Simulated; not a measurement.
**Bands of CaGaN**

```
Ca Ga N
1.0
     3.57000    0.00000    0.00000
     0.00000    3.57000    0.00000
     0.00000    0.00000    7.55800
Ca Ga N
2 2 2
Cartesian
  0.0000 1.7850 4.9150
  1.7850 0.0000 2.6430
  0.0000 1.7850 0.6341
  1.7850 0.0000 6.9239
  0.0000 1.7850 2.4941
  1.7850 0.0000 5.0639
```

Atoms are numbered in the order listed.

The cell is COD entry 2106735, as deposited and not checked against the literature; nothing was relaxed.

Level of theory: DFT, PBE, all-electron LAPW, scalar-relativistic.

The runs use a Γ-centred 7×7×4 k mesh, Fermi–Dirac smearing of 0.01 eV, basis error target 0.5 meV/atom, no spin polarisation.

Points in fractions of the reciprocal vectors of this cell: Γ (0, 0, 0), X (0, 0.5, 0), M (0.5, 0.5, 0), Z (0, 0, 0.5), R (0, 0.5, 0.5), A (0.5, 0.5, 0.5). The path joins them by straight lines in the order Γ–X–M–Γ–Z–R–A–Z–X; legs that retrace an earlier one aren't tabulated. Energies are in eV from the Fermi level.

(1) List the levels at A between -8 and 5.5 eV.

(2) List the levels at X between -8 and 5.5 eV.

(3) List the levels at M between -8 and 5.5 eV.

(4) What is the band gap?

Answers

(1) -4.47 (×2), -3.39 (×2), -2.15 (×2), -0.92 (×2), -0.15 (×2), 1.79 (×2), 4.81 (×2).

(2) -6.03 (×2), -3.82 (×2), -1.86 (×2), -1.75 (×2), 3.49 (×2), 4.70 (×2), 4.78 (×2).

(3) -4.27 (×2), -3.37 (×2), -1.91 (×2), -1.46 (×2), -0.95 (×2), 3.65 (×2), 4.18 (×2).

(4) none: bands cross the Fermi level, a metal.

Time and hardware: the run behind this (6 atoms in its input) needed 2.1 min of wall time on 2 threads (processor not recorded). The program was a development build.
